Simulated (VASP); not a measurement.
## TiCo3: relaxation of cell and atoms with BEEF-vdW

Crystal: TiCo3.

```xyz
4
Lattice="3.5710 0.0000 0.0000 0.0000 3.5710 0.0000 0.0000 0.0000 3.5710" Properties=species:S:1:pos:R:3 pbc="T T T"
Co    1.7855    1.7855    0.0000
Co    1.7855    0.0000    1.7855
Co    0.0000    1.7855    1.7855
Ti    0.0000    0.0000    0.0000
```

```
Program                : VASP 6.6.1
Task                   : relaxation of cell and atoms
Functional             : BEEF-vdW
Potentials or basis    : VASP PAW PBE potentials, release 64 (Co, Ti_sv)
Cutoff                 : 600 eV
k mesh                 : 8 × 8 × 8
Occupations            : fermi-dirac, width 0.05 eV
Spin                   : collinear spin, ferromagnetic start
Starting moments       : [2.0, 2.0, 2.0, 1.0] μB
Further INCAR settings : ALGO = Normal; EDIFF = 1e-06; IBRION = 2; EDIFFG = -0.02; NSW = 60; ISIF = 3
```

```yaml
Relaxed_volume: 11.79 Å³/atom
Relaxed_cell: a = 3.613 Å, b = 3.613 Å, c = 3.613 Å, α = 90.00°, β = 90.00°, γ = 90.00°
Space_group_after_relaxing_to_0.05_Å: Pm-3m (No. 221)
Energy_gained_by_relaxing: 8.8 meV/atom
Ionic_steps: 3
Pressure_after_relaxing: 0.0 GPa
Band_gap_on_the_k_mesh: none (metal or under the smearing width)
Net_moment: 2.64 μB per cell
Site_moments: Co +1.09; Ti -0.48 μB
Valence_electrons_inside_the_program's_atomic_spheres: Co 8.30; Ti 10.38
```

Step by step:
| step | energy change (eV) | largest force (eV/Å) | pressure (GPa) | volume (Å³) |
| --- | --- | --- | --- | --- |
| 1 | 0.0000 | 0.0000 | 7.18 | 45.54 |
| 2 | 0.0038 | 0.0000 | -6.46 | 48.98 |
| 3 | -0.0351 | 0.0000 | 0.02 | 47.16 |

Final structure:
```xyz
4
Lattice="3.6129 0.0000 0.0000 0.0000 3.6129 0.0000 0.0000 0.0000 3.6129" Properties=species:S:1:pos:R:3 pbc="T T T"
Co    1.8065    1.8065    0.0000
Co    1.8065    0.0000    1.8065
Co    0.0000    1.8065    1.8065
Ti    0.0000    0.0000    0.0000
```

Levels at points of the mesh, in eV from the Fermi level:
Spin up:
```csv
k point,band 18,band 19,band 20,band 21,band 22,band 23,band 24,band 25
"(0.00, 0.00, 0.00)",-0.18,-0.18,-0.18,2.04,2.04,3.15,3.15,3.15
"(0.50, 0.00, 0.00)",-1.24,-1.24,-0.86,-0.18,1.03,1.03,1.49,2.36
"(0.50, 0.50, 0.00)",-1.63,-1.35,-1.11,-1.03,1.43,1.43,1.50,1.50
"(0.50, 0.50, 0.50)",-0.41,-0.41,-0.02,0.79,0.79,0.79,1.62,1.62
```
Spin down:
```
           k point  band 16  band 17  band 18  band 19  band 20  band 21
(0.00, 0.00, 0.00)     0.40     1.01     1.12     1.12     1.12     2.47
(0.50, 0.00, 0.00)    -0.30    -0.24    -0.24     0.03     0.58     1.03
(0.50, 0.50, 0.00)    -1.27    -0.30    -0.30    -0.30    -0.16     0.11
(0.50, 0.50, 0.50)    -0.80    -0.08     0.53     0.53     0.53     0.96
```

Run time: 5.1 min on 1 thread of AMD EPYC 9R14 (Zen 4), on a shared host, peak memory 0.41 GiB.

Caveat: the PAW data sets were made with another functional, which shifts forces and pressure a little. Zero-point motion and thermal expansion aren't in these numbers.
